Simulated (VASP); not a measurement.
Set up this calculation in VASP 6.6.1, as the native input.

```
Task                   : single point
Functional             : PBEsol
Potentials or basis    : VASP PAW PBE potentials, release 64 (Cr_pv)
Cutoff                 : 520 eV
k mesh                 : 20 × 20 × 20
Occupations            : gaussian, width 0.1 eV
Spin                   : no spin polarisation
Dipole correction      : no
Further INCAR settings : ALGO = Fast; EDIFF = 1e-07; NBANDS = 12
```

The structure of Cr lies in POSCAR:

```
Cr
1.0
   -1.4916282854      1.4916282854      1.4916282854
    1.4916282854     -1.4916282854      1.4916282854
    1.4916282854      1.4916282854     -1.4916282854
Cr
1
Direct
    0.0000000000      0.0000000000      0.0000000000
```

The cell isn't the ideal one: Mo replaced by Cr, lengths x 0.942, strained and moved within the space group.

The input as run:

INCAR

```
SYSTEM = Cr
PREC = Accurate
ENCUT = 520
EDIFF = 1E-7
ISMEAR = 0
SIGMA = 0.1
LREAL = .FALSE.
LASPH = .TRUE.
NELM = 60
ALGO = Fast
ISIF = 2
LWAVE = .FALSE.
LCHARG = .FALSE.
GGA = PS
NBANDS = 12
```

KPOINTS

```
regular mesh
0
G
  20 20 20
  0 0 0
```

Potentials or basis: VASP PAW PBE potentials, release 64 (Cr_pv).

Launch:

```sh
$ cat potpaw_PBE.64/Cr_pv/POTCAR > POTCAR
$ mpirun -np 1 vasp_std > vasp.out
```

It gave:

The pressure is -34.2 GPa and the band gap on the k mesh is none (metal or under the smearing width).

Caveat: the cell as given lies far from equilibrium; so large a pressure means that the cell lies far from this level's equilibrium, or that cutoff or potentials fall short; the potentials were made for another functional, which shifts forces and pressure; the run has no spin polarisation.

Run time: 22 s on 1 thread of Intel(R) Xeon(R) Platinum 8488C (Sapphire Rapids), on a shared host, peak memory 0.15 GiB.
